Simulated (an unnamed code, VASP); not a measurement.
**One calculation of GaAs, two programs**

The input INCAR:

```
SYSTEM = GaAs
PREC = Accurate
ENCUT = 520
EDIFF = 1E-6
ISMEAR = 0
SIGMA = 0.018000000000000002
LREAL = .FALSE.
LASPH = .TRUE.
NELM = 80
ALGO = Normal
ISIF = 2
LWAVE = .FALSE.
LCHARG = .FALSE.
GGA = PE
NBANDS = 26
```

Contents of KPOINTS:

```
regular mesh
0
G
  8 8 4
  0 0 0
```

POSCAR

```
GaAs
1.0
    3.9935904432      0.0000000000      0.0000000000
   -1.9967952216      3.4585507761      0.0000000000
    0.0000000000      0.0000000000      6.5861091900
As Ga
2 2
Direct
    0.6666666667      0.3333333333      0.8740159000
    0.3333333333      0.6666666667      0.3740159000
    0.6666666667      0.3333333333      0.4999841000
    0.3333333333      0.6666666667      0.9999841000
```

input.yaml

```yaml
crystal:
  lattice:
    - [3.9935904432, 0.0, 0.0]
    - [-1.9967952216, 3.4585507761, 0.0]
    - [0.0, 0.0, 6.58610919]
  atoms:
    - { symbol: As, position: [0.6666666667, 0.3333333333, 0.8740159] }
    - { symbol: As, position: [0.3333333333, 0.6666666667, 0.3740159] }
    - { symbol: Ga, position: [0.6666666667, 0.3333333333, 0.4999841] }
    - { symbol: Ga, position: [0.3333333333, 0.6666666667, 0.9999841] }
hamiltonian:
  xc: pbe
  pseudopotentials: { kind: paw }
kpoints:
  mp_grid: { grid: [8, 8, 4] }
scf:
  occupations: { method: gaussian, width: 0.018 }
output:
  forces: true
  stress: true
  eigenvalues: true
```

Measurements of this composition are mostly on another form, of space group No. 216.

Alike in both runs: task single point; functional PBE; k mesh 8 × 8 × 4; occupations gaussian, width 0.018 eV; no spin polarisation.

|  | VASP | unnamed code |
| --- | --- | --- |
| version | VASP 6.6.1 | unnamed code |
| potentials or method | VASP PAW PBE potentials, release 64 (As, Ga_d) | unnamed-code PAW |
| plane-wave cutoff (eV) | 520 | 420 |
| valence electrons in the cell | 36 | 56 |

The unnamed code gave:

- gap on the k mesh at the Fermi level (eV): 0.47
- least direct gap on the mesh (eV): 0.47
- pressure (GPa): 2.7
- largest component of the traceless stress (GPa): 0.08
- rms of the force components (eV/Å): 0.008

Question: Estimate VASP's values.

Answer: gap on the k mesh at the Fermi level (eV): 0.47; least direct gap on the mesh (eV): 0.47; pressure (GPa): 2.9; largest component of the traceless stress (GPa): 0.07; rms of the force components (eV/Å): 0.009.

Atom by atom the forces differ by 0.000 eV/Å (rms over components). The two sets of potentials don't hold the same shells in valence.

A k mesh can miss the band edges.

Cost of the runs:

|  | VASP | unnamed code |
| --- | --- | --- |
| wall time | not given | 7.3 s |
| run on | 1 core | 2 threads |
| processor | Intel Xeon 6975P-C (Granite Rapids) | Intel Xeon at 2.5 GHz (Skylake/Cascade Lake) |
| launch command | `mpirun -np 1 vasp_std > vasp.out` | `dft run input.yaml --threads 2 --pin off --max-ram 5632MiB --backend cpu --events-out ev --progress --plain --runs-dir out` |

Each run was timed once on a shared host, so it is rough. A time includes anything else that the run computed. The unnamed code was a development build. These times show the scale of the cost.
